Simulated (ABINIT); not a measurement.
A calculation with ABINIT 10.8.3 (patched build) of SiB6 (native input, structure from a POSCAR):

The input run.abi:

```
# Pseudopotentials
pp_dirpath "./"
pseudos "Si.GGA_PBE-JTH.xml, B.GGA_PBE-JTH.xml"

# Structure
structure "poscar:POSCAR"
natom 7

# Plane-wave basis
ecut 408.170794 eV
pawecutdg 30.0
pawovlp 30

# k points
kptopt 1
ngkpt 7 7 7
nshiftk 1
shiftk 0.0 0.0 0.0

# Exchange and correlation
ixc 11

# Bands and occupations
nband 16
occopt 3
tsmear 0.05 eV

# SCF cycle
nstep 100
tolvrs 1.0e-9

# Output
iomode 3
prtwf 0
prteig 0
prtebands 0
enunit 1
prtden 1
prtvha 1
prtvclmb 1
prtpot 1
```

Contents of POSCAR:

```
SiB6
1.0
    4.1300000000      0.0000000000      0.0000000000
    0.0000000000      4.1300000000      0.0000000000
    0.0000000000      0.0000000000      4.1300000000
Si B
1 6
Direct
    0.0000000000      0.0000000000      0.0000000000  Si
    0.5000000000      0.5000000000      0.7900000000  B
    0.5000000000      0.5000000000      0.2100000000  B
    0.5000000000      0.7900000000      0.5000000000  B
    0.7900000000      0.5000000000      0.5000000000  B
    0.5000000000      0.2100000000      0.5000000000  B
    0.2100000000      0.5000000000      0.5000000000  B
```

Potentials or basis: JTH PAW PBE v2.0.

Run with:

```bash
$ abinit run.abi > log 2>&1
```

**Question.** Write the same calculation in another form: ASE script, Cartesian positions.

**Answer.** As run:

File run.py:

```python
import json, os
import numpy as np
from ase.units import GPa
from ase.calculators.abinit import Abinit, AbinitProfile
from ase.io import read

atoms = read('SiB6.xyz')

profile = AbinitProfile(command='abinit', pp_paths=[os.path.abspath('pseudos')])
params = dict(
    pps='pawxml', xc='PBE',
    ecut=408.1708,
    pawecutdg=816.3416,
    pawovlp=30,
    kptopt=1,
    ngkpt=[7, 7, 7],
    nshiftk=1,
    shiftk=[0.0, 0.0, 0.0],
    ixc=11,
    nband=16,
    occopt=3,
    tsmear=0.05,
    nstep=100,
    tolvrs=1e-09,
    prtwf=0,
    prtden=0,
)

atoms.calc = Abinit(profile=profile, directory='run', **params)
energy = atoms.get_potential_energy()
forces = atoms.get_forces()
stress = atoms.get_stress()
print(f'energy {energy:.6f} eV')
print('forces (eV/A)')
print(np.round(forces, 5))
print('stress (GPa, Voigt, tension positive)', np.round(stress / GPa, 4))
json.dump(dict(energy=energy, forces=forces.tolist(), stress=stress.tolist(), cell=atoms.cell.tolist(), frac=atoms.get_scaled_positions(wrap=False).tolist()), open('results.json', 'w'))
```

Contents of SiB6.xyz:

```xyz
7
Lattice="4.1300000000 0.0000000000 0.0000000000 0.0000000000 4.1300000000 0.0000000000 0.0000000000 0.0000000000 4.1300000000" Properties=species:S:1:pos:R:3 pbc="T T T"
Si     0.0000000000      0.0000000000      0.0000000000
B      2.0650000000      2.0650000000      3.2627000000
B      2.0650000000      2.0650000000      0.8673000000
B      2.0650000000      3.2627000000      2.0650000000
B      3.2627000000      2.0650000000      2.0650000000
B      2.0650000000      0.8673000000      2.0650000000
B      0.8673000000      2.0650000000      2.0650000000
```

Potentials or basis: JTH PAW PBE v2.0.

The run is started by

```console
$ python run.py
```

Both were run:

|  | native input, structure from a POSCAR | ASE script, Cartesian positions |
| --- | --- | --- |
| Pressure | 4.2 GPa | 4.2 GPa |
| Largest force | 2.739 eV/Å | 2.739 eV/Å |
| Band gap on the k mesh | 0.50 eV, indirect (least direct gap 1.52 eV) | 0.50 eV, indirect (least direct gap 1.52 eV) |

Keys that steer only the numerical path or the files written may differ.

Caveat: an odd mesh through Γ misses points on the zone boundary, where band edges often lie; forces of over 1 eV/Å show positions far from the minimum, so gaps and moduli don't describe the material at rest; the atomic spheres overlap.

Of two timed runs behind this (PBE single point; inputs of 7 atoms), the shorter took 24 s of wall time and the longer 25 s, on one thread of Arm Neoverse V1. The hosts were shared, so the times are rough.
